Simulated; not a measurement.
The system is TiOs.

```
Os Ti
1.0
     3.08000    0.00000    0.00000
     0.00000    3.08000    0.00000
     0.00000    0.00000    3.08000
Os Ti
1 1
Direct
  0.00000 0.00000 0.00000
  0.50000 0.50000 0.50000
```

Program: an electronic-structure code. Alike in all runs: task band structure; potentials or basis all-electron LAPW, scalar-relativistic; no spin polarisation; cell as given; k mesh 9 × 9 × 9; smearing fermi-dirac 0.05 eV; basis error allowed 0.001 eV/atom.

Order these runs on this cell by their pressure, lowest first.
A. level r2SCAN; cutoff (eV) 275
B. level PBEsol; cutoff (eV) 275
C. level LDA; cutoff (eV) 274

C (-10.1 GPa), B (-4.5 GPa), A (0.5 GPa).

Not every run made on this cell is shown here.

Time and hardware: 3 timed runs behind this (inputs of 2 atoms) took 16 to 20 s of wall time each, on one thread of Arm Neoverse V1. The hosts were shared, so the times are rough. The program was a development build.
